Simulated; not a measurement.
**Relaxing Tl₂Te₃**

The calculation used DFT PBE, scalar-relativistic, plane waves, PAW. Cutoff 420 eV, Γ-centred k mesh, Gaussian smearing, no spin polarisation in the final step.

A relaxed cell is given with its space group left out.

```
Tl Te
1.0
     6.70957   -3.32006    0.00000
     6.70957    3.32006    0.00000
    -2.10824    0.00000    7.92143
Tl Te
4 6
Direct
  0.55006 0.23436 0.05836
  0.76564 0.44994 0.44164
  0.44994 0.76564 0.94164
  0.23436 0.55006 0.55836
  0.32135 0.03332 0.57014
  0.96668 0.67865 0.92986
  0.67865 0.96668 0.42986
  0.03332 0.32135 0.07014
  0.85955 0.14045 0.75000
  0.14045 0.85955 0.25000
```

The zero of energy is the elements' standard structures at the same level; no fitted shifts are applied.

(1) What space group does it have?

(2) What is its formation energy per atom?

(3) Is it a metal?

## Answers

(1) C2/c (No. 15). Conventional cell: a = 13.419 Å, b = 6.640 Å, c = 8.197 Å, β = 104.9°. Around Tl lie 7 Te at 3.45–3.90 Å and 3 Tl at 3.68–3.89 Å (next Te at 4.02 Å); Te on Wyckoff site f (4 atoms of the primitive cell) has 1 Te at 2.87 Å and 1 Te at 3.06 Å; Te on Wyckoff site e (2 atoms of the primitive cell) is coordinated by 2 Te at 3.06 Å and 2 Tl at 3.49 Å (next Te at 3.63 Å).

(2) -0.192 eV/atom.

(3) No, the gap on the 6×6×6 mesh is 0.64 eV.

The final run used a 6×6×6 mesh on its 10-atom cell and 0.02 eV smearing. Spin–orbit coupling is left out.

Cost: 3 runs of about 17 core-minutes in all, on Arm Neoverse V2 (shared hosts).